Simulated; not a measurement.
# CuF2 (P4/mmm): notebook, part 2 of 2

Earlier steps stand in the parts before.

## Step 3: Relaxation of cell and atoms, PBEsol, target pressure 2 GPa, at which the enthalpy is minimised

Input file input.yaml:

```yaml
crystal:
  lattice:
    - [3.747011, 0.0, 0.0]
    - [0.0, 3.747011, 0.0]
    - [0.0, 0.0, 3.607305]
  atoms:
    - { symbol: Cu, position: [0.0, 0.0, 0.0] }
    - { symbol: F, position: [0.0, 0.5, 0.0] }
    - { symbol: F, position: [0.5, 0.0, 0.0] }
hamiltonian:
  xc: pbesol
  pseudopotentials: { kind: paw }
kpoints:
  mp_grid: { grid: [7, 7, 7] }
scf:
  occupations: { method: fermi_dirac, width: 0.05 }
output:
  forces: true
  stress: true
  eigenvalues: true
  write_density: true
  write_potential: true
  elf: true
  volumetric_format: npy
relax:
  f_tol: 0.01
  max_steps: 40
  cell: { stress_tol: 0.05, p_target: 2.0 }
```

Potentials or basis: built-in PAW.

Command:

```
dft run input.yaml --threads 2 --pin off --max-ram 5632MiB --backend cpu --events-out ev --progress --plain --runs-dir out
```

Standard output:

```text
Warning: RAYON_NUM_THREADS=2 ignored (pool sized by the plan → 2); use --threads N
[... 7 set-up lines as earlier in the session ...]
Crystal: 3 atoms, lattice volume = 50.647 Å³
Basis set: ecut = 420 eV, 989 PW (Γ), exchange–correlation on 54×54×50 points (8 copies of the dense FFT grid, shifted against one another)
Bands: 21, of which v1, the nominal top of the filled ones, is band 17 counted from 1 (16 counted from 0)
[... 2 set-up lines as earlier in the session ...]
k-points: 40 of 343
[... 10 set-up lines as earlier in the session ...]
SCF iter   1: F=—  HF=-8188.082351 eV  |F-HF|=—  |Δ(HF+E_count)|=         —  Δρ=1.31e-2  dr2=4.73e-2  ethr=1.77e-3  ⟨swp⟩=5.7  Hψ=3951  notcnv=0
preconditioner: auto → LDOS  [insulator: Δε(μ)=0.192 eV  Ē_g=14.507 eV  σ=0.050 eV  W_gap=0.74  n_scr=18 (ndim 8)  ℏωp=26.1 eV  f_vac=0.387  D(μ)=0.88/eV (n_scr^D=6)  ε∞_Penn≈4.2  β→1.0]
SCF iter   2: F=—  HF=-8188.107158 eV  |F-HF|=—  |Δ(HF+E_count)|=   2.48e-2  Δρ=1.99e-2  dr2=1.05e-1  ethr=1.43e-4  ⟨swp⟩=2.8  Hψ=2041  notcnv=0  defer=4
SCF iter   3: F=—  HF=-8188.068563 eV  |F-HF|=—  |Δ(HF+E_count)|=   3.86e-2  Δρ=2.41e-3  dr2=1.43e-3  ethr=1.43e-4  ⟨swp⟩=2.4  Hψ=1663  notcnv=0  defer=4
SCF iter   4: F=—  HF=-8188.068196 eV  |F-HF|=—  |Δ(HF+E_count)|=   3.67e-4  Δρ=3.73e-4  dr2=4.42e-5  ethr=4.33e-6  ⟨swp⟩=2.0  Hψ=1654  notcnv=0  defer=4
SCF iter   5: F=—  HF=-8188.068267 eV  |F-HF|=—  |Δ(HF+E_count)|=   7.03e-5  Δρ=7.20e-5  dr2=1.62e-6  ethr=1.34e-7  ⟨swp⟩=2.4  Hψ=1316  notcnv=0  defer=4
SCF iter   6: F=-8188.068267 eV  HF=-8188.068267 eV  |F-HF|=1.93e-8  |Δ(HF+E_count)|=   3.81e-7  Δρ=1.03e-5  dr2=3.37e-8  ethr=3.03e-10  ⟨swp⟩=6.8  Hψ=5453  notcnv=0
SCF 1 converged in 6 iterations: F = -8188.068267 eV  dr2 = 3.37e-8
[... 158 lines left out ...]
Fermi energy:    3.943758 eV
--- Per-component energies (eV) ---
  E_band       = -662.705285
  E_kinetic    = 706.452667
  E_local      = -6982.319809  (includes V_loc(G=0)·N_el)
  E_nonlocal   = 539.972857
  E_hartree    = 2981.346206
  E_xc         = -243.146850
  E_vxc        = -314.045895  (∫ρ·V_xc dr)
  E_paw        = -2011.035227  (= ΣΔE_a)
  E_vpaw       = -575.461488  (= ΣTr[D̂ρ^β])
  E_aug_tail   = 0.004200  (compensation charges beyond the density's cutoff)
  E_ewald      = -3179.619842
  E_core_change = 0.291087  (= ΣΔE_core)
  E_smearing   = -0.010005  (= −TS)
  E_closure    = -0.000000  (closes the sum)
  Σ components = -8188.064715   (vs F -8188.064715, Δ=0.00e0)
--- Forces (eV/Å), atoms counted from 1 ---
  atom   1  Cu     0.00000000     0.00000000     0.00000000
  atom   2  F      0.00000000    -0.00000000     0.00000000
  atom   3  F     -0.00000000     0.00000000     0.00000000
  max |Σ_I F_I| component: 2.96e-30 eV/Å
--- Stress (GPa, compression-positive) ---
        1.983181       0.000000       0.000000
        0.000000       1.983181       0.000000
        0.000000       0.000000       1.958957
  P = ⅓ Tr σ = 1.9751 GPa (19.751 kbar)
--- Band table (eV; the first three rows and the last of 40) ---
  k-point 0: bands = ["-107.8583", "-65.5871", "-65.5871", "-64.9714", "-18.8659", "-18.0371", "-1.5475", "-1.5475", "0.9416", "1.3749", "1.3749", "1.5351", "1.6460", "1.7389", "2.2399", "2.2399", "2.3294", "7.0678", "14.7961", "18.2217", "18.2217"]
  k-point 1: bands = ["-107.8582", "-65.5870", "-65.5870", "-64.9731", "-18.8333", "-18.0162", "-1.5032", "-1.5032", "0.4247", "1.3953", "1.3953", "1.4729", "1.7467", "1.9020", "2.1797", "2.1797", "2.3313", "7.4619", "15.1572", "18.3073", "18.3073"]
  k-point 2: bands = ["-107.8580", "-65.5867", "-65.5867", "-64.9769", "-18.7589", "-17.9688", "-1.3980", "-1.3980", "-0.3153", "1.1016", "1.4417", "1.4417", "1.7642", "2.0404", "2.0404", "2.3355", "2.3717", "8.5225", "15.6183", "16.2655", "18.5153"]
  k-point 39: bands = ["-107.8578", "-65.5872", "-65.5872", "-64.9799", "-18.1387", "-18.0986", "-3.3461", "-2.5603", "-1.2417", "-0.6392", "-0.5846", "2.1681", "3.0737", "3.1482", "3.1969", "3.2470", "5.6023", "9.2174", "15.3395", "16.9188", "17.8055"]
--- Relaxed structure (10 steps of the walk, 10 accepted, 3 SCFs on fresh bases) ---
  F+E_penalty+E_count = -8188.06471481 eV   max|allowed force component| = 2.202e-30 eV/Å   (the final SCF, on the basis selected at the relaxed cell)
  cell:  # Å, volume = 39.7875 Å³
    - [3.6753611085507956, 9.75239293990383e-35, 0.0]
    - [1.1580966616135797e-34, 3.6753611085507956, 0.0]
    - [0.0, 0.0, 2.9454157194660127]
  atoms:
    - { symbol: Cu, position: [1.3697224449755332e-34, -1.708074758461366e-35, 0.0] }
    - { symbol: F, position: [-6.84359278148314e-34, 0.5, 0.0] }
    - { symbol: F, position: [0.5, 3.4337175688035645e-35, 0.0] }
```

Run time: 1.9 min. Hardware: 2 threads of Intel Xeon at 2.50GHz (Skylake/Cascade Lake), shared host; peak memory 0.38 GiB.

What came out:

| Item | Value |
| --- | --- |
| Free energy | -8188.0647 eV |
| Relaxed volume | 13.26 Å³/atom |
| Relaxed cell | a = 3.675 Å, b = 3.675 Å, c = 2.945 Å, α = 90.00°, β = 90.00°, γ = 90.00° |
| Space group after relaxing (to 0.05 Å) | P4/mmm (No. 123) |
| Energy change on relaxing (the enthalpy is what falls) | +1.2 meV/atom |
| Ionic steps | 13 |
| Pressure after relaxing | 2.0 GPa |
| Band gap on the k mesh | none (metal or under the smearing width) |

The path:
```csv
step,energy change (eV),largest force (eV/Å),volume (Å³)
1,0.0000,0.0000,50.65
2,-0.0253,0.0000,47.51
3,-0.0302,0.0000,44.20
4,-0.0220,0.0000,41.59
5,-0.0112,0.0000,40.06
6,-0.0174,0.0000,40.72
7,-0.0179,0.0000,40.78
8,-0.0067,0.0000,40.78
9,-0.0008,0.0000,39.85
10,-0.0020,0.0000,39.99
11,0.0011,0.0000,39.99
12,0.0026,0.0000,39.79
13,0.0036,0.0000,39.79
```

Final structure:
```yaml
crystal:
  lattice:
    - [3.67536, 0.00000, 0.00000]
    - [0.00000, 3.67536, 0.00000]
    - [0.00000, 0.00000, 2.94542]
  atoms:
    - { symbol: Cu, position: [0.00000, 0.00000, 0.00000] }
    - { symbol: F, position: [0.00000, 0.50000, 0.00000] }
    - { symbol: F, position: [0.50000, 0.00000, 0.00000] }
```

Caveat: the volume moved by over 15 %; the plane-wave basis is chosen anew once the cell has moved, so the energies of steps on either side of that aren't comparable; the pressure holds a Pulay correction of +0.7 GPa for the finite cutoff; an odd number of electrons without spin polarisation forces a metal; a magnetic or distorted state may lie lower; the run has no spin polarisation; semilocal functionals often make such compounds metallic where correlation or magnetic order opens a gap, which also shifts bond lengths; the PAW data sets come from PBE, with cores solved anew for the run's functional, which leaves a small shift of forces and pressure. With open d or f shells a metallic result of PBEsol can be an artefact of self-interaction; +U or a hybrid may open a gap.

## Step 4: Relaxation of cell and atoms, PBEsol, target pressure 5 GPa, at which the enthalpy is minimised

input.yaml: that of step 3 with these lines changed.

```diff
@@ -27,2 +27,2 @@
   max_steps: 40
-  cell: { stress_tol: 0.05, p_target: 2.0 }
+  cell: { stress_tol: 0.05, p_target: 5.0 }
```

Potentials or basis: built-in PAW.

Command:

```
dft run input.yaml --threads 2 --pin off --max-ram 5632MiB --backend cpu --events-out ev --progress --plain --runs-dir out
```

Standard output:

```text
Warning: RAYON_NUM_THREADS=2 ignored (pool sized by the plan → 2); use --threads N
[... 7 set-up lines as earlier in the session ...]
Crystal: 3 atoms, lattice volume = 50.647 Å³
Basis set: ecut = 420 eV, 989 PW (Γ), exchange–correlation on 54×54×50 points (8 copies of the dense FFT grid, shifted against one another)
Bands: 21, of which v1, the nominal top of the filled ones, is band 17 counted from 1 (16 counted from 0)
[... 2 set-up lines as earlier in the session ...]
k-points: 40 of 343
[... 10 set-up lines as earlier in the session ...]
SCF iter   1: F=—  HF=-8188.082351 eV  |F-HF|=—  |Δ(HF+E_count)|=         —  Δρ=1.31e-2  dr2=4.73e-2  ethr=1.77e-3  ⟨swp⟩=5.7  Hψ=3951  notcnv=0
preconditioner: auto → LDOS  [insulator: Δε(μ)=0.192 eV  Ē_g=14.507 eV  σ=0.050 eV  W_gap=0.74  n_scr=18 (ndim 8)  ℏωp=26.1 eV  f_vac=0.387  D(μ)=0.88/eV (n_scr^D=6)  ε∞_Penn≈4.2  β→1.0]
SCF iter   2: F=—  HF=-8188.107158 eV  |F-HF|=—  |Δ(HF+E_count)|=   2.48e-2  Δρ=1.99e-2  dr2=1.05e-1  ethr=1.43e-4  ⟨swp⟩=2.8  Hψ=2041  notcnv=0  defer=4
SCF iter   3: F=—  HF=-8188.068563 eV  |F-HF|=—  |Δ(HF+E_count)|=   3.86e-2  Δρ=2.41e-3  dr2=1.43e-3  ethr=1.43e-4  ⟨swp⟩=2.4  Hψ=1663  notcnv=0  defer=4
SCF iter   4: F=—  HF=-8188.068196 eV  |F-HF|=—  |Δ(HF+E_count)|=   3.67e-4  Δρ=3.73e-4  dr2=4.42e-5  ethr=4.33e-6  ⟨swp⟩=2.0  Hψ=1654  notcnv=0  defer=4
SCF iter   5: F=—  HF=-8188.068267 eV  |F-HF|=—  |Δ(HF+E_count)|=   7.03e-5  Δρ=7.20e-5  dr2=1.62e-6  ethr=1.34e-7  ⟨swp⟩=2.4  Hψ=1316  notcnv=0  defer=4
SCF iter   6: F=-8188.068267 eV  HF=-8188.068267 eV  |F-HF|=1.93e-8  |Δ(HF+E_count)|=   3.81e-7  Δρ=1.03e-5  dr2=3.37e-8  ethr=3.03e-10  ⟨swp⟩=6.8  Hψ=5453  notcnv=0
SCF 1 converged in 6 iterations: F = -8188.068267 eV  dr2 = 3.37e-8
relax step   1: F+E_penalty+E_count = -8188.06826699 eV  Δ(F+E_penalty+E_count) = +0.000e0 eV  max|allowed force component| = 9.940e-29 eV/Å  Δτ_max = 0.0000 Å  P = -3.082 GPa  Ω = 50.647 Å³  (6 SCF iters, dr2 threshold 1.00e-7 eV, accepted)
Crystal: 3 atoms, lattice volume = 47.104 Å³
Basis set: ecut = 420 eV, 923 PW (Γ), exchange–correlation on 54×54×50 points (8 copies of the dense FFT grid, shifted against one another)
[... 2 set-up lines as earlier in the session ...]
iter 1 solved again at ethr=5.04e-5 eV; its pass at ethr=3.10e-3 eV (dr2=1.66e-2 eV) is discarded
SCF iter   1: F=—  HF=-8188.101507 eV  |F-HF|=—  |Δ(HF+E_count)|=         —  Δρ=6.46e-3  dr2=1.68e-2  ethr=5.04e-5  ⟨swp⟩=2.0  Hψ=5097  notcnv=0
preconditioner: auto → LDOS  [insulator: Δε(μ)=0.185 eV  Ē_g=14.946 eV  σ=0.050 eV  W_gap=0.72  n_scr=18 (ndim 8)  ℏωp=27.1 eV  f_vac=0.352  D(μ)=0.87/eV (n_scr^D=4)  ε∞_Penn≈4.3  β→1.0]
[... 130 lines left out ...]
preconditioner: auto → LDOS  [metal: Δε(μ)=0.047 eV  Ē_g=16.128 eV  σ=0.050 eV  W_gap=0.23  n_scr=10 (ndim 8)  ℏωp=30.5 eV  f_vac=0.213  D(μ)=1.27/eV (n_scr^D=10)  β→1.0]
SCF iter   2: F=—  HF=-8188.009368 eV  |F-HF|=—  |Δ(HF+E_count)|=   2.90e-4  Δρ=2.13e-5  dr2=6.04e-8  ethr=1.25e-10  ⟨swp⟩=3.0  Hψ=1896  notcnv=0
SCF iter   3: F=—  HF=-8188.009368 eV  |F-HF|=—  |Δ(HF+E_count)|=   1.51e-8  Δρ=9.20e-6  dr2=1.20e-8  ethr=1.25e-10  ⟨swp⟩=2.0  Hψ=1506  notcnv=0
SCF iter   4: F=—  HF=-8188.009368 eV  |F-HF|=—  |Δ(HF+E_count)|=   1.80e-9  Δρ=4.15e-6  dr2=2.71e-9  ethr=3.64e-11  ⟨swp⟩=2.0  Hψ=1237  notcnv=0
SCF iter   5: F=—  HF=-8188.009368 eV  |F-HF|=—  |Δ(HF+E_count)|=  7.77e-10  Δρ=2.60e-6  dr2=1.37e-9  ethr=8.21e-12  ⟨swp⟩=2.0  Hψ=1282  notcnv=0
SCF iter   6: F=—  HF=-8188.009368 eV  |F-HF|=—  |Δ(HF+E_count)|=    0.00e0  Δρ=1.38e-6  dr2=4.69e-10  ethr=4.15e-12  ⟨swp⟩=1.4  Hψ=985  notcnv=0
SCF iter   7: F=-8188.009368 eV  HF=-8188.009368 eV  |F-HF|=1.18e-11  |Δ(HF+E_count)|=  6.64e-11  Δρ=3.50e-7  dr2=2.54e-11  ethr=1.00e-12  ⟨swp⟩=4.2  Hψ=3983  notcnv=0
SCF 13 converged in 7 iterations: F = -8188.009368 eV  dr2 = 2.54e-11
relax step  13: F+E_penalty+E_count = -8188.00936805 eV  Δ(F+E_penalty+E_count) = +2.712e-4 eV  max|allowed force component| = 2.104e-30 eV/Å  Δτ_max = 0.0000 Å  P = +4.990 GPa  Ω = 37.079 Å³  stress off target by 2.27e-2 GPa  SCF on the basis re-selected at this cell (its energy is not comparable with the rows above)  (7 SCF iters)
basis re-selected at this cell: Δ(F+E_penalty+E_count) = +2.712e-4 eV, ΔP = -0.006 GPa vs the last step (what re-selecting the basis moved, of the pressure what is left beyond the Pulay correction that the steps carried, after the strain that the cell walked since its last selection, with what the two solves' SCF thresholds leave and, on support functions, any second-order correction that the steps lacked; it is no measure of the basis error at this ecutwfc). This SCF's stress stands 2.27e-2 GPa from its target on what of the cell is left free (relax.cell.stress_tol is 5.00e-2 GPa) and its largest allowed force component is 2.10e-30 eV/Å (relax.f_tol is 1.00e-2 eV/Å): within both
SCF converged after 7 iterations
Free energy (F): -8188.009368 eV
Harris-Foulkes:  -8188.009368 eV  (|F-HF|=1.18e-11)
Internal energy: -8187.999415 eV  (E = F + TS)
E sigma→0 (E₀):  -8188.004392 eV
Entropy (-TS):   -0.009953 eV (-3.318 meV/atom)
Fermi energy:    4.749756 eV
--- Per-component energies (eV) ---
  E_band       = -639.343257
  E_kinetic    = 707.284622
  E_local      = -6805.155127  (includes V_loc(G=0)·N_el)
  E_nonlocal   = 539.546837
  E_hartree    = 2904.077474
  E_xc         = -243.581114
  E_vxc        = -314.648260  (∫ρ·V_xc dr)
  E_paw        = -2010.572793  (= ΣΔE_a)
  E_vpaw       = -574.530294  (= ΣTr[D̂ρ^β])
  E_aug_tail   = 0.004212  (compensation charges beyond the density's cutoff)
  E_ewald      = -3279.894613
  E_core_change = 0.291087  (= ΣΔE_core)
  E_smearing   = -0.009953  (= −TS)
  E_closure    = -0.000000  (closes the sum)
  Σ components = -8188.009368   (vs F -8188.009368, Δ=0.00e0)
--- Forces (eV/Å), atoms counted from 1 ---
  atom   1  Cu     0.00000000     0.00000000     0.00000000
  atom   2  F      0.00000000     0.00000000     0.00000000
  atom   3  F      0.00000000     0.00000000     0.00000000
  max |Σ_I F_I| component: 3.45e-30 eV/Å
--- Stress (GPa, compression-positive) ---
        4.996348       0.000000       0.000000
        0.000000       4.996348       0.000000
        0.000000       0.000000       4.977349
  P = ⅓ Tr σ = 4.9900 GPa (49.900 kbar)
--- Band table (eV; the first three rows and the last of 40) ---
  k-point 0: bands = ["-107.1556", "-64.8695", "-64.8695", "-64.2929", "-18.2230", "-17.3509", "-0.9089", "-0.9089", "1.9332", "1.9989", "2.0944", "2.0944", "2.4460", "2.5786", "3.0042", "3.0042", "3.0821", "7.9091", "15.5537", "19.1253", "19.1253"]
  k-point 1: bands = ["-107.1553", "-64.8692", "-64.8692", "-64.2967", "-18.1719", "-17.3162", "-0.8451", "-0.8451", "1.1942", "2.1251", "2.1251", "2.3322", "2.4585", "2.5368", "2.9174", "2.9174", "3.0855", "8.3393", "15.9619", "19.2227", "19.2227"]
  k-point 2: bands = ["-107.1548", "-64.8686", "-64.8686", "-64.3051", "-18.0542", "-17.2368", "-0.6922", "-0.6922", "0.2984", "1.8049", "2.1964", "2.1964", "2.4864", "2.7147", "2.7147", "3.0932", "3.0935", "9.4662", "17.1547", "17.5193", "19.4489"]
  k-point 39: bands = ["-107.1543", "-64.8689", "-64.8689", "-64.3117", "-17.3788", "-17.3377", "-2.6365", "-1.8800", "-0.5190", "-0.1246", "-0.0675", "2.9537", "3.7747", "3.8399", "4.0217", "4.0631", "6.4421", "9.8682", "16.3433", "18.5120", "19.2163"]
--- Relaxed structure (10 steps of the walk, 10 accepted, 3 SCFs on fresh bases) ---
  F+E_penalty+E_count = -8188.00936805 eV   max|allowed force component| = 2.104e-30 eV/Å   (the final SCF, on the basis selected at the relaxed cell)
  cell:  # Å, volume = 37.0792 Å³
    - [3.6549034228433515, -1.2083824377099587e-33, 0.0]
    - [-1.0133345789118823e-33, 3.6549034228433515, 0.0]
    - [0.0, 0.0, 2.7757404001103856]
  atoms:
    - { symbol: Cu, position: [2.0455904980481118e-34, 3.448357612037591e-35, 0.0] }
    - { symbol: F, position: [-1.0757001824023326e-33, 0.5, 0.0] }
    - { symbol: F, position: [0.5, -1.7367274145051039e-35, 0.0] }
```

rho_z.tsv:

```text
# z_ang	rho[e/angstrom^3]
# format = dft-planar-average/11
# lattice	3.654903423	-0.000000000	0.000000000
# lattice	-0.000000000	3.654903423	0.000000000
# lattice	0.000000000	0.000000000	2.775740400
# sites	3
# site	29	0.000000000	0.000000000	0.000000000
# site	9	-0.000000000	1.827451711	0.000000000
# site	9	1.827451711	-0.000000000	0.000000000
0.000000	3.235120e0
0.138787	2.845545e0
0.277574	1.971528e0
0.416361	1.137205e0
0.555148	5.990274e-1
0.693935	3.153754e-1
[... 12 lines left out ...]
2.498166	1.971528e0
2.636953	2.845545e0
```

v_z.tsv:

```text
# z_ang	v_es[eV]	v_tot[eV]
# format = dft-planar-average/11
# xc	pbesol
# density_cutoff_ev	1680
# datasets	Cu=:simpson_from_first_knot:soft:shift=-1116002	F=:simpson_from_first_knot:soft:shift=-301354
# lattice	3.654903423	-0.000000000	0.000000000
# lattice	-0.000000000	3.654903423	0.000000000
# lattice	0.000000000	0.000000000	2.775740400
# sites	3
# site	29	0.000000000	0.000000000	0.000000000
# site	9	-0.000000000	1.827451711	0.000000000
# site	9	1.827451711	-0.000000000	0.000000000
0.000000	-7.764842e0	-2.218977e1
0.138787	-6.992794e0	-2.119767e1
0.277574	-4.654527e0	-1.807766e1
0.416361	-1.105667e0	-1.343060e1
0.555148	3.101195e0	-7.779671e0
0.693935	6.769001e0	-2.658872e0
[... 12 lines left out ...]
2.498166	-4.654527e0	-1.807766e1
2.636953	-6.992794e0	-2.119767e1
```

It took 1.7 min on 2 threads of Intel Xeon at 2.50GHz (Skylake/Cascade Lake), shared host; peak memory 0.38 GiB.

What came out:

```
Free energy                                            : -8188.0094 eV
Relaxed volume                                         : 12.36 Å³/atom
Relaxed cell                                           : a = 3.655 Å, b = 3.655 Å, c = 2.776 Å, α = 90.00°, β = 90.00°, γ = 90.00°
Space group after relaxing (to 0.05 Å)                 : P4/mmm (No. 123)
Energy change on relaxing (the enthalpy is what falls) : +19.6 meV/atom
Ionic steps                                            : 13
Pressure after relaxing                                : 5.0 GPa
Band gap on the k mesh                                 : none (metal or under the smearing width)
```

The path:
| step | energy change (eV) | largest force (eV/Å) | volume (Å³) |
| --- | --- | --- | --- |
| 1 | 0.0000 | 0.0000 | 50.65 |
| 2 | -0.0290 | 0.0000 | 47.10 |
| 3 | -0.0227 | 0.0000 | 43.57 |
| 4 | -0.0109 | 0.0000 | 41.01 |
| 5 | 0.0087 | 0.0000 | 38.77 |
| 6 | 0.0242 | 0.0000 | 37.92 |
| 7 | 0.0326 | 0.0000 | 37.57 |
| 8 | 0.0448 | 0.0000 | 37.57 |
| 9 | 0.0573 | 0.0000 | 37.06 |
| 10 | 0.0553 | 0.0000 | 37.13 |
| 11 | 0.0572 | 0.0000 | 37.13 |
| 12 | 0.0586 | 0.0000 | 37.08 |
| 13 | 0.0589 | 0.0000 | 37.08 |

Final structure:
```
CELL_PARAMETERS angstrom
3.65490 0.00000 0.00000
0.00000 3.65490 0.00000
0.00000 0.00000 2.77574
ATOMIC_POSITIONS crystal
Cu 0.00000 0.00000 0.00000
F 0.00000 0.50000 0.00000
F 0.50000 0.00000 0.00000
```

Caveat: the volume moved by over 15 %; the plane-wave basis is chosen anew once the cell has moved, so the energies of steps on either side of that aren't comparable; the pressure holds a Pulay correction of +0.7 GPa for the finite cutoff; an odd number of electrons without spin polarisation forces a metal; a magnetic or distorted state may lie lower; the run has no spin polarisation; semilocal functionals often make such compounds metallic where correlation or magnetic order opens a gap, which also shifts bond lengths; the PAW data sets come from PBE, with cores solved anew for the run's functional, which leaves a small shift of forces and pressure. With open d or f shells a metallic result of PBEsol can be an artefact of self-interaction; +U or a hybrid may open a gap.

## Step 5: The runs side by side

```csv
cell,target pressure (GPa),gap on the mesh (eV),pressure (GPa)
relaxed,0,none,0.0
relaxed to 2 GPa,2,none,2.0
relaxed to 5 GPa,5,none,5.0
```

Alike in all rows: task relaxation of cell and atoms; level PBEsol; potentials or basis built-in PAW; no spin polarisation; k mesh 7 × 7 × 7; cutoff (eV) 420; smearing fermi-dirac 0.05 eV.

Caveats: the plane-wave basis is chosen anew once the cell has moved, so the energies of steps on either side of that aren't comparable; an odd number of electrons without spin polarisation forces a metal; a magnetic or distorted state may lie lower; the run has no spin polarisation; semilocal functionals often make such compounds metallic where correlation or magnetic order opens a gap, which also shifts bond lengths; the PAW data sets come from PBE, with cores solved anew for the run's functional, which leaves a small shift of forces and pressure; the volume moved by over 15 % (some runs).

Total energies depend on the potentials used, so only differences within one code and one set of settings carry meaning.
